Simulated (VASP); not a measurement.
The system is PRu.

```
P Ru
1.0
     5.53339    0.00000    0.00000
     0.00000    3.18493    0.00000
     0.00000    0.00000    6.13126
P Ru
4 4
Cartesian
  3.8164 0.7962 0.4038
  1.7169 2.3887 5.7275
  1.0497 0.7962 2.6619
  4.4836 2.3887 3.4694
  2.6896 0.7962 4.3356
  2.8438 2.3887 1.7957
  5.4562 0.7962 4.8613
  0.0771 2.3887 1.2699
```

The cell is a database's computed one.

- Program: VASP 6.6.1
- Task: relaxation of cell and atoms
- Functional: PBE
- Dispersion: D3(BJ)
- Potentials or basis: VASP PAW PBE potentials, release 64 (P, Ru_pv)
- Cutoff: 600 eV
- k mesh: 8 × 12 × 6
- Occupations: methfessel-paxton, width 0.1 eV
- Spin: no spin polarisation

At the start: pressure -4.3 GPa; volume 13.51 Å³/atom.

Question: How do energy, volume and symmetry change on relaxing?

Answer: Over 18 steps the energy falls by 10.5 meV/atom and the volume is 13.13 Å³/atom (-2.8 %); space group Pnma (No. 62, to 0.05 Å).

Step by step:
```
step  energy change (eV)  largest force (eV/Å)  pressure (GPa)  volume (Å³)
   1              0.0000                0.1884           -4.29       108.05
   2              0.0379                0.4116            8.94       102.50
   3             -0.0370                0.2827            0.84       105.71
   4             -0.0666                0.1479            0.45       105.38
   5             -0.0728                0.1516            0.27       105.14
   6             -0.0777                0.0939           -0.59       105.45
   7             -0.0784                0.0628           -1.09       105.63
   8             -0.0808                0.0547           -0.40       105.33
   9             -0.0812                0.0675           -0.02       105.17
  10             -0.0815                0.0599            0.03       105.14
  11             -0.0824                0.0428            0.14       105.05
  12             -0.0829                0.0573            0.39       104.88
  13             -0.0832                0.0574            0.21       104.94
  14             -0.0834                0.0586           -0.10       105.05
  15             -0.0836                0.0431           -0.05       105.04
  16             -0.0838                0.0147            0.08       105.00
  17             -0.0839                0.0109            0.00       105.04
  18             -0.0839                0.0078           -0.07       105.07
```

Final structure:
```
CELL_PARAMETERS angstrom
5.49544 0.00000 0.00000
0.00000 3.10276 0.00000
0.00000 0.00000 6.16210
ATOMIC_POSITIONS crystal
P 0.68949 0.25000 0.06245
P 0.31051 0.75000 0.93755
P 0.18949 0.25000 0.43755
P 0.81051 0.75000 0.56245
Ru 0.49597 0.25000 0.70525
Ru 0.50403 0.75000 0.29475
Ru 0.99597 0.25000 0.79475
Ru 0.00403 0.75000 0.20525
```

Caveat: pairwise dispersion overbinds metals, which lowers pressure and volume.

Time and hardware: the PBE+D3(BJ) cell relaxation behind this (8 atoms in its input) took 28 min of wall time on 4 MPI ranks of Intel Xeon Platinum 8488C (Sapphire Rapids). Command: `mpirun -np 4 vasp_std > vasp.out`. The host was shared, so the time is rough.
